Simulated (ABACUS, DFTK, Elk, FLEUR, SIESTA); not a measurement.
**Equation of state of Na2S under PBEsol**

It takes space group Fm-3m (No. 225, cubic). The conventional cell has a = 6.547 Å, b = 6.547 Å, c = 6.547 Å, α = 90.00°, β = 90.00°, γ = 90.00°. S (site symmetry m-3m) is surrounded by 8 Na at 2.83 Å. Na (site symmetry -43m) is surrounded by 4 S at 2.83 Å.

The cell was scaled at fixed shape and fractions and run with SIESTA, files PseudoDojo sr-pbesol-0.4.1-standard, DZP (energy shift 0.003 Ry; two zetas on semicore shells); PBEsol, k mesh 7 × 7 × 7 on the cell of 3 atoms, fermi-dirac occupations of 0.05 eV, no spin polarisation, no spin-orbit coupling. Energies are those that the program minimises, any entropy of the smearing included.

```tsv
V (Å³/atom)	energy over the lowest row (meV/atom)
21.9823	6.540
22.4500	?
22.9177	0.000
23.3855	0.113
23.8532	1.510
24.3209	4.469
24.7886	8.817
```

Task: Fit the third-order Birch-Murnaghan form, give V0, B0 and B′, and predict the energy left open.

Result: With y = (V0/V)^(2/3), E = E0 + (9 V0 B0/16) [(y - 1)³ B′ + (y - 1)² (6 - 4y)]. Least squares through the rows shown give V0 = 23.1807 Å³/atom, E0 = -0.198 meV, B0 = 30.50 GPa (1 eV/Å³ = 160.218 GPa) and B′ = 6.45, with a largest miss of 0.142 meV, so B0 and B′ are loose. At V = 22.4500 the form with these constants gives 2.176 meV; the run gave 2.221 meV an atom. Other set-ups at this level, from all their volumes (Å³/atom, GPa): ABACUS, PseudoDojo NC SR 0.4.1 PBEsol standard, plane waves: V0 22.925, B0 29.43; DFTK, PseudoDojo SR PBEsol 0.4.1 standard (PBEsol): V0 22.940, B0 29.14; Elk, all-electron APW+lo, large basis: V0 22.905, B0 29.49; FLEUR, all-electron, FLAPW: V0 22.905, B0 29.46.

Wall-clock times with 3 atoms in the input, where recorded: PBEsol equation of state in SIESTA, 4.7 min on one thread, on AMD EPYC 9R45 (Zen 5) or Arm Neoverse V1. The hosts were shared, so the times are rough.
